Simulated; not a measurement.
The system is LaSe.

```
La Se
1.0
     0.00000    3.03000    3.03000
     3.03000    0.00000    3.03000
     3.03000    3.03000    0.00000
La Se
1 1
Cartesian
  0.0000 0.0000 0.0000
  3.0300 3.0300 3.0300
```

```yaml
Program: an electronic-structure code
Task: relaxation of cell and atoms
Functional: LDA
Potentials_or_basis: all-electron LAPW, scalar-relativistic
Basis_error_allowed: 0.001 eV/atom
k_mesh: 8 × 8 × 8
Occupations: fermi-dirac, width 0.05 eV
Spin: no spin polarisation
```

At the start: volume 27.82 Å³/atom.

Q: Where does the relaxation end?

A: Over 4 steps the energy falls by 11.0 meV/atom and the volume is 26.70 Å³/atom (-4.0 %); space group Fm-3m (No. 225, to 0.05 Å).

The path:
```csv
step,energy change (eV),largest force (eV/Å),volume (Å³)
1,0.0000,0.0000,55.64
2,-0.0218,0.0000,53.59
3,-0.0219,0.0000,53.40
4,-0.0219,0.0000,53.40
```

Final structure:
```yaml
crystal:
  lattice:
    - [0.00000, 2.98894, 2.98894]
    - [2.98894, 0.00000, 2.98894]
    - [2.98894, 2.98894, 0.00000]
  atoms:
    - { symbol: La, position: [0.00000, 0.00000, 0.00000] }
    - { symbol: Se, position: [0.50000, 0.50000, 0.50000] }
```

Cost: the LDA cell relaxation behind this (2 atoms in its input) needed 14 s of wall time on 2 threads of Arm Neoverse V1, with a peak memory of 0.31 GiB. The command was `dft run input.yaml --threads 2 --pin off --max-ram 6144MiB --backend cpu --events-out ev --progress --plain --runs-dir out`. The host was shared, so the time is rough. The program was a development build.
